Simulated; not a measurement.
A run of the program:

File input.yaml:

```yaml
crystal:
  lattice:
    - [1.5739121241, 0.9086985885, 5.1181518042]
    - [-1.5739121241, 0.9086985885, 5.1181518042]
    - [0.0, -1.8173971771, 5.1181518042]
  atoms:
    - { symbol: Zr, position: [0.5, 0.5, 0.5] }
    - { symbol: Ti, position: [0.0, 0.0, 0.0] }
    - { symbol: "N", position: [0.256326, 0.256326, 0.256326] }
    - { symbol: "N", position: [0.743674, 0.743674, 0.743674] }
hamiltonian:
  xc: pbesol
  pseudopotentials: { kind: paw }
kpoints:
  mp_grid: { grid: [10, 10, 10] }
scf:
  occupations: { method: fermi_dirac, width: 0.05 }
output:
  forces: true
  stress: true
  eigenvalues: true
relax:
  f_tol: 0.01
  max_steps: 40
  cell: { stress_tol: 0.05 }
```

Potentials or basis: built-in PAW.

Run with:

```bash
$ dft run input.yaml --threads 2 --pin off --max-ram 5632MiB --backend cpu --events-out ev --progress --plain --runs-dir out
```

Hardware: 2 threads of Arm Neoverse V1 (shared host).

**Question.** Estimate the wall time of this run.

**Answer.** Run time: 30 s on 2 threads of Arm Neoverse V1, with other jobs on the host, peak memory 0.43 GiB. Counts: scf iterations 49, plane waves 821, k points 116, bands 21, ion steps 8.
